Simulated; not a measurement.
LiBH4 (F-43m) from a database of computed structures, relaxed with r2SCAN+rVV10, was run in a plane-wave code under altered settings. All numbers are computed, without spin polarisation but where a row says otherwise.

```
Li B H
1.0
     0.00000    2.84339    2.84339
     2.84339    0.00000    2.84339
     2.84339    2.84339    0.00000
Li B H
1 1 4
Direct
  0.00000 0.00000 0.00000
  0.50000 0.50000 0.50000
  0.37712 0.37712 0.37712
  0.86865 0.37712 0.37712
  0.37712 0.37712 0.86865
  0.37712 0.86865 0.37712
```

The base run's other keys:
```yaml
kpoints:
  mp_grid: { grid: [4, 4, 4] }
hamiltonian:
  xc: hse06
scf:
  occupations: { method: fixed }
  n_extra_bands: 5
```

It takes 12 iterations with 893 plane waves at 420 eV and 8 k points, and leaves a mean stress of +0.57 GPa. The gap over this mesh is 7.534 eV. It ran on 4 threads of Intel(R) Xeon(R) Processor @ 2.50GHz (Skylake/Cascade Lake), with other jobs on the host.

Outcomes, with energy and stress as changes against the base:
```
                                     setting    outcome  ΔF (meV/atom)  Δ mean stress (GPa)  gap on the mesh (eV)  iterations  wall time
PBE hybrid, exx coeff 0.05, omega 0.2078 1/Å  converged              –                 +0.6                 6.516           9       23 s
              scf.occupations: gaussian 0.05  converged            0.0                  0.0                 7.534          12       20 s
```
A dash marks a value that wasn't obtained or can't be compared. Stress is positive in compression. The base took 19 s.

- PBE hybrid, exx coeff 0.05, omega 0.2078 1/Å. That is 5 % exact exchange, screened with ω = 0.2078 1/Å, against HSE06's 25 % screened at 0.208 1/Å. The mean stress moves by +0.6 GPa and the gap on the mesh by -1.018 eV (to 6.516). Totals of different functionals aren't comparable.

Within 1 meV an atom, 0.1 GPa and 0.005 eV of the base stay: scf.occupations: gaussian 0.05.

The program warns that its thresholds are loose for a hybrid's stress.

The meshes of the hybrids are coarse, so their gaps aren't converged to the digits shown.
